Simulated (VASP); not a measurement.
A run of VASP 6.6.1:

The input INCAR:

```
SYSTEM = Nd
ALGO     = Normal         ! electronic algorithm
EDIFF    = 1E-7           ! SCF threshold, eV
EDIFFG   = -0.01          ! ionic threshold
ENCUT    = 520            ! plane-wave cutoff, eV
GGA      = PS             ! functional
IBRION   = 2              ! ionic algorithm
ISIF     = 2              ! what is computed and relaxed
ISMEAR   = 0              ! smearing method
ISPIN    = 2              ! spin polarisation
IVDW     = 13             ! dispersion correction
LASPH    = .True.         ! aspherical terms in the spheres
LCHARG   = .False.        ! write CHGCAR
LMAXMIX  = 6              ! l up to which the mixer works
LORBIT   = 11             ! projections on sites
LREAL    = .False.        ! projectors in reciprocal space
LWAVE    = .False.        ! write WAVECAR
MAGMOM   = 3 -1.5         ! initial moments
NELM     = 120            ! most SCF steps
NSW      = 40             ! ionic steps
PREC     = Accurate       ! precision mode
SIGMA    = 0.05           ! smearing width, eV
```

Contents of KPOINTS:

```
k-points
0
Gamma
  8 8 9
  0 0 0
```

Contents of POSCAR:

```
Nd
1.0
    5.2087160000      2.4410510000      2.6652580000
    2.5338830000      5.0729800000      2.6153300000
    2.6213010000      2.4785410000      5.2591400000
Nd
2
Direct
    0.0000000000      0.0000000000      0.0000000000
    0.5000000000      0.5000000000      0.5000000000
```

Potentials or basis: VASP PAW PBE potentials, release 64 (Nd_3), 4f in core.

Command:

```sh
$ cat potpaw_PBE.64/Nd_3/POTCAR > POTCAR
$ mpirun -np 1 vasp_std > vasp.out
```

Hardware: 1 thread of Intel(R) Xeon(R) Platinum 8559C (Emerald Rapids), with other jobs on the host.

How long does it take, and how much memory?

Run time: 18 min on 1 thread of Intel(R) Xeon(R) Platinum 8559C (Emerald Rapids), on a shared host, peak memory 0.73 GiB. Counts: scf iterations 15, k points 290, ion steps 1.
